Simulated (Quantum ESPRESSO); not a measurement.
The system is TiNi.

```
Ni Ti
1.0
     2.98807    0.00000    0.00000
     0.00000    2.98807    0.00000
     0.00000    0.00000    2.98807
Ni Ti
1 1
Direct
  0.00000 0.00000 0.00000
  0.50000 0.50000 0.50000
```

The cell comes from a database or a generator and needn't be the stable form of this composition.

| Property | Result |
| --- | --- |
| Program | Quantum ESPRESSO 7.5 |
| Task | relaxation of cell and atoms |
| Functional | PBEsol |
| Dispersion | D3(BJ) |
| Potentials or basis | GBRV 1.5 PBEsol |
| Cutoff | 612 eV |
| Density cutoff | 4898 eV |
| k mesh | 9 × 9 × 9 |
| Occupations | fermi-dirac, width 0.05 eV |
| Spin | collinear spin, ferromagnetic start |
| Starting moments | [1.0, 1.0] μB |

At the start: pressure -8.3 GPa; volume 13.34 Å³/atom.

Problem. How do energy, volume and symmetry change on relaxing?

Solution. Over 9 steps the energy falls by 16.5 meV/atom and the volume is 12.70 Å³/atom (-4.8 %); space group Pm-3m (No. 221, to 0.05 Å); moment 0.00 μB per cell.

Step by step:
```csv
step,energy change (eV),largest force (eV/Å),pressure (GPa),volume (Å³)
1,0.0000,0.0000,-8.30,26.68
2,-0.0126,0.0000,-6.68,26.40
3,-0.0277,0.0000,-3.57,25.92
4,-0.0328,0.0000,0.63,25.33
5,-0.0328,0.0000,0.58,25.33
6,-0.0328,0.0000,0.55,25.34
7,-0.0329,0.0000,0.43,25.36
8,-0.0329,0.0000,0.31,25.37
9,-0.0330,0.0000,0.15,25.39
```

Final structure:
```
Ni Ti
1.0
     2.93919    0.00000    0.00000
     0.00000    2.93919    0.00000
     0.00000    0.00000    2.93919
Ni Ti
1 1
Direct
  0.00000 0.00000 0.00000
  0.50000 0.50000 0.50000
```

Caveat: pairwise dispersion overbinds metals, which lowers pressure and volume.

The PBEsol+D3(BJ) cell relaxation behind this (2 atoms in its input) took 8.4 min (wall time) on 2 MPI ranks of Intel Xeon at 2.5 GHz (Skylake/Cascade Lake). The host was shared with other jobs.
